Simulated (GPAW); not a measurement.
Crystal: W.

```xyz
1
Lattice="0.0000 2.0300 2.0300 2.0300 0.0000 2.0300 2.0300 2.0300 0.0000" Properties=species:S:1:pos:R:3 pbc="T T T"
W     0.0000    0.0000    0.0000
```

This isn't the form of W at room conditions, which is bcc.

| Item | Value |
| --- | --- |
| Program | GPAW 26.7.0 |
| Task | relaxation of cell and atoms |
| Functional | r2SCAN |
| Potentials or basis | GPAW PAW data sets (gpaw-data 1.2.1) |
| Cutoff | 600 eV |
| Basis | pw |
| k mesh | 11 × 11 × 11 |
| Occupations | fermi-dirac, width 0.05 eV |
| Spin | no spin polarisation |

At the start: pressure -8.2 GPa; volume 16.73 Å³/atom.

Task: How do energy, volume and symmetry change on relaxing?

Result: Over 3 steps the energy falls by 13.2 meV/atom and the volume is 16.25 Å³/atom (-2.9 %); space group Fm-3m (No. 225, to 0.05 Å).

Step by step:
```
step  energy change (eV)  largest force (eV/Å)  pressure (GPa)  volume (Å³)
   1              0.0000                0.0000           -8.18        16.73
   2             -0.0126                0.0000            2.17        16.13
   3             -0.0132                0.0000           -0.08        16.25
```

Final structure:
```xyz
1
Lattice="0.0000 2.0104 2.0104 2.0104 0.0000 2.0104 2.0104 2.0104 0.0000" Properties=species:S:1:pos:R:3 pbc="T T T"
W     0.0000    0.0000    0.0000
```

Caveat: the real-space grid changes only in steps as the cell moves; the PAW data sets were made with another functional, which shifts forces and pressure a little.

The r2SCAN cell relaxation behind this took 4.4 min (wall time) on one thread of Arm Neoverse N1. The host was shared with other jobs, which can slow a run.
